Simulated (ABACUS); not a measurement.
Runs of ABACUS 3.10.1 on SnSb. It takes space group Fm-3m (No. 225, cubic). Conventional cell: a = 6.130 Å, b = 6.130 Å, c = 6.130 Å, α = 90.00°, β = 90.00°, γ = 90.00°. Sb (site symmetry m-3m) is surrounded by 6 Sn at 3.06 Å. Around Sn (site symmetry m-3m) lie 6 Sb at 3.06 Å. Measurements of this composition are mostly on another form, of space group No. 166.

| task | potentials or basis | cell | gap on the mesh (eV) | pressure (GPa) | V0 of scaled cells (Å³/atom) | B0 (GPa) |
| --- | --- | --- | --- | --- | --- | --- |
| single point | PseudoDojo NC SR 0.4.1 PBE standard, TZDP LCAO (the cutoffs set its grid) | as given | none | (a) | - | - |
| single point | PseudoDojo NC SR 0.4.1 PBE standard, DZP LCAO (the cutoffs set its grid) | atoms moved at random, drawn with an rms of 0.05 Å | none | 2.4 | - | - |
| single point | PseudoDojo NC SR 0.4.1 PBE standard, DZP LCAO (the cutoffs set its grid) | as given | none | 2.3 | - | - |
| equation of state | PseudoDojo NC SR 0.4.1 PBE standard, DZP LCAO (the cutoffs set its grid) | as given | - | - | (b) | 49 |
| equation of state | PseudoDojo NC SR 0.4.1 PBE standard, TZDP LCAO (the cutoffs set its grid) | as given | - | - | 29.78 | 50 |

Alike in all rows: level PBE; no spin polarisation; k mesh 8 × 8 × 8; cutoff (eV) 1361; smearing fermi-dirac 0.05 eV.

Problem. Estimate the missing entries.

Solution. (a) 1.8; (b) 30.04.

Caveats: the atomic orbitals were generated for these runs and aren't a published set; the basis of atomic orbitals isn't converged, which shifts pressures, moduli and gaps.

A k mesh can miss the band edges, and the runs leave out spin-orbit coupling on Sb, Sn.

A gap of «none» marks a metal or a gap under the smearing width.

Wall times with 2 atoms in the input: PBE single point (3 runs), 6.9 to 12 s each; PBE equation of state (2 runs), 42 to 84 s each. They ran on 4 MPI ranks of Intel Xeon at 2.6 GHz (Ice Lake). Launch command: `OMP_NUM_THREADS=1 mpirun -np 4 abacus > log`. The times give a sense of scale, and aren't a controlled comparison. The hosts were shared with other jobs.
